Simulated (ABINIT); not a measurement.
Crystal: SiS2.

```xyz
6
Lattice="-2.7820 4.7725 2.7760 2.7820 -4.7725 2.7760 2.7820 4.7725 -2.7760" Properties=species:S:1:pos:R:3 pbc="T T T"
S     1.1618   -1.1282    2.7760
S     1.6202    5.9007    0.0000
S     1.6202    3.6443    2.7760
S     1.1618    1.1282    0.0000
Si    0.0000    0.0000    1.3880
Si    0.0000    0.0000    4.1640
```

Base run:

* Program: ABINIT 10.8.3 (patched build)
* Functional: PBE
* Potentials or basis: JTH PAW PBE v2.0
* Cutoff: 544 eV
* k mesh: 7 × 7 × 7
* Occupations: fermi-dirac, width 0.05 eV
* Spin: no spin polarisation

Its results: band gap on the k mesh 2.76 eV, indirect (least direct gap 3.12 eV); pressure 2.1 GPa; largest force 0.226 eV/Å.

Problem. The run is repeated on the same cell with these changes: functional from PBE to LDA; potentials or basis from JTH PAW PBE v2.0 to JTH PAW LDA v2.0. What comes out?

Solution. Band gap on the k mesh 2.56 eV, indirect (least direct gap 2.94 eV); pressure -1.0 GPa; largest force 0.020 eV/Å.

Caveats: an odd mesh through Γ misses points on the zone boundary, where band edges often lie (some runs).

Not every run made on this cell is shown here.

Wall-clock times with 6 atoms in the input: PBE single point, 7.9 min on one thread of Arm Neoverse V1; LDA band structure, 11 min on one thread of Arm Neoverse V2. Launch command: `abinit run.abi > log 2>&1`. The times give a sense of scale, and aren't a controlled comparison. The hosts were shared with other jobs, which can slow a run.
